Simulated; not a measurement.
ScAl3C3 — coordination and ²⁷Al quadrupole coupling

Cell: a Materials Project structure (computed, not necessarily an observed phase).

Space group P6_3/mmc (No. 194); a = 3.3452, c = 16.7226 Å, γ = 120.00°.

```
site  Wyckoff  site symmetry       x       y       z
  Sc       2a           -3m.  0.0000  0.0000  0.0000
 Al3       4f            3m.  0.3333  0.6667  0.3702
 Al6       2d           -6m2  0.3333  0.6667  0.7500
  C9       2c           -6m2  0.3333  0.6667  0.2500
 C11       4f            3m.  0.6667  0.3333  0.4127
```

One atom of each set is listed.

Level of theory: DFT, r2SCAN, plane waves and PAW, scalar-relativistic, 500 eV cutoff, Γ-centred 11×11×2 k-points, Fermi–Dirac smearing 0.05 eV.

Q(²⁷Al) = 146.6 mb.

Problem. Order the Al environments from the weakest to the strongest quadrupole coupling.
A. Al6: 3 C at 1.93 Å; also 2 C at 2.72 Å
B. Al3: 4 C at 2.01–2.06 Å

Solution. B (1.25 MHz, η = 0.00), A (26.1 MHz, η = 0.00).

An axis of threefold or higher order runs through Al3 and Al6, so V_zz lies along it and η is zero. Like point charges on the first shell alone (each adding as 1/d³) would give the same order.

With a gap of 0.3 eV under a smearing of 0.05 eV the band edges are partly filled, so small gradients can hang on the smearing and the k-mesh. With these PAW files V_zz is typically within 2 to 3 % of all-electron values, but misses above 10 % occur on Al.

Run time: the run behind this (14 atoms in its input) took 42 s on one thread of Arm Neoverse V1. Command: `dft run input.yaml --threads 1 --pin off --max-ram 2560MiB --backend cpu --events-out ev --progress --plain --runs-dir out`. The host was shared, so the time is rough. The program was a development build.
